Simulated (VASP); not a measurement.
Write the native input for VASP 6.6.1 that does the following.

```yaml
Task: single point
Functional: PBEsol
Potentials_or_basis: VASP PAW PBE potentials, release 64 (Cs_sv, Br)
Cutoff: 520 eV
k_mesh: 6 × 6 × 6
Occupations: gaussian, width 0.02 eV
Spin: no spin polarisation
Dipole_correction: no
Further_INCAR_settings: ALGO = Fast; EDIFF = 1e-07; NBANDS = 15
```

The structure of CsBr lies in POSCAR:

```
CsBr
1.0
    4.2860000000      0.0000000000      0.0000000000
    0.0000000000      4.2860000000      0.0000000000
    0.0000000000      0.0000000000      4.2860000000
Cs Br
1 1
Direct
    0.0157792814     -0.0138427438      0.0006019599
    0.5000000000      0.5000000000      0.5000000000
```

The cell isn't the ideal one: one atom moved.

One way to write it, as run:

INCAR

```
PREC = Accurate
ENCUT = 520
EDIFF = 1E-7
ISMEAR = 0
SIGMA = 0.02
LREAL = F
LASPH = T
NELM = 100
ALGO = Fast
ISIF = 2
LWAVE = F
LCHARG = F
GGA = PS
NBANDS = 15
```

KPOINTS

```
Automatic mesh
0
Gamma
  6 6 6
```

Potentials or basis: VASP PAW PBE potentials, release 64 (Cs_sv, Br).

Run with:

```bash
$ cat potpaw_PBE.64/Cs_sv/POTCAR potpaw_PBE.64/Br/POTCAR > POTCAR
$ mpirun -np 1 vasp_std > vasp.out
```

Results of the run:

| Item | Value |
| --- | --- |
| Pressure | -0.3 GPa |
| Largest force | 0.067 eV/Å |
| Band gap on the k mesh | 4.33 eV, direct |

Caveat: the PAW data sets were made with another functional, which shifts forces and pressure a little; spin-orbit coupling is left out, which moves the levels of the heavy elements.

It took 69 s on 1 thread of Intel(R) Xeon(R) Platinum 8259CL CPU @ 2.50GHz (Skylake/Cascade Lake), with other jobs on the host, peak memory 0.27 GiB.
